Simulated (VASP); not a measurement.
A run of VASP 6.6.1 is set up as follows.

File INCAR:

```
SYSTEM = Ti2O
ALGO     = Normal         ! electronic algorithm
EDIFF    = 1E-6           ! SCF threshold, eV
EDIFFG   = -0.01          ! ionic threshold
ENCUT    = 520            ! plane-wave cutoff, eV
GGA      = PE             ! functional
IBRION   = 2              ! ionic algorithm
ISIF     = 3              ! what is computed and relaxed
ISMEAR   = 0              ! smearing method
LASPH    = .True.         ! aspherical terms in the spheres
LCHARG   = .False.        ! write CHGCAR
LREAL    = .False.        ! projectors in reciprocal space
LWAVE    = .False.        ! write WAVECAR
NELM     = 120            ! most SCF steps
NSW      = 90             ! ionic steps
PREC     = Accurate       ! precision mode
SIGMA    = 0.1            ! smearing width, eV
```

The input KPOINTS:

```
k-points
0
Gamma
  10 10 6
  0 0 0
```

POSCAR

```
Ti2O
1.0
    2.9194000000      0.0000000000      0.0000000000
   -1.4597000000      2.5282745600      0.0000000000
    0.0000000000      0.0000000000      4.7130000000
Ti O
2 1
Direct
    0.6666666700      0.3333333300      0.2787400000
    0.3333333300      0.6666666700      0.7212600000
    0.0000000000      0.0000000000      0.0000000000
```

Potentials or basis: VASP PAW PBE potentials, release 64 (Ti_sv, O).

Command:

```bash
$ cat potpaw_PBE.64/Ti_sv/POTCAR potpaw_PBE.64/O/POTCAR > POTCAR
$ mpirun -np 1 vasp_std > vasp.out
```

Problem. What does it give for the space group after relaxing (to 0.05 Å)?

Solution. P-3m1 (No. 164).

Problem. Estimate the relaxed cell.

Solution. a = 2.977 Å, b = 2.977 Å, c = 4.813 Å, α = 90.00°, β = 90.00°, γ = 120.00°.

Problem. Estimate the band gap on the k mesh.

Solution. None (metal or under the smearing width).

Forces on the atoms (eV/Å):
```
Ti   0.000  0.000  0.002
Ti   0.000  0.000 -0.002
O    0.000  0.000  0.000
```

Caveat: semilocal functionals often make such compounds metallic where correlation or magnetic order opens a gap, which also shifts bond lengths. Zero-point motion and thermal expansion aren't in these numbers.

Run time: the PBE cell relaxation behind this (3 atoms in its input) took 1.8 min of wall time on one MPI rank of Intel Xeon 6975P-C (Granite Rapids). The host was shared with other jobs.
